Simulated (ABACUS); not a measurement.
Ag2S: equation of state with LDA

Crystal: Ag2S.

```
CELL_PARAMETERS angstrom
0.00000 3.12399 3.12399
3.12399 0.00000 3.12399
3.12399 3.12399 0.00000
ATOMIC_POSITIONS crystal
Ag 0.25000 0.25000 0.25000
Ag 0.75000 0.75000 0.75000
S 0.00000 0.00000 0.00000
```

The cell is a database's computed one.

```
Program             : ABACUS 3.10.1
Task                : equation of state
Functional          : LDA
Potentials or basis : GBRV ultrasoft 1.5 LDA
Cutoff              : 544 eV
Density cutoff      : 4354 eV
Basis               : plane waves
k mesh              : 6 × 6 × 6
Occupations         : fermi-dirac, width 0.05 eV
Spin                : no spin polarisation
```

```yaml
Equilibrium_volume: "18.16 Å³/atom (rough: see the caveat)"
Bulk_modulus: 93 GPa (rough)
```

Energy against volume, from the lowest point:
| volume (Å³/atom) | energy (meV/atom) |
| --- | --- |
| 19.106 | 0.00 |
| 19.512 | 12.42 |
| 19.919 | 28.26 |
| 20.325 | 47.04 |
| 20.732 | 68.42 |
| 21.138 | 91.96 |
| 21.545 | 117.58 |

All runs of the series together: 2.8 min on 4 threads of Intel(R) Xeon(R) Platinum 8488C (Sapphire Rapids), with other jobs on the host.

Caveat: the minimum lies near or beyond the end of the volumes run.
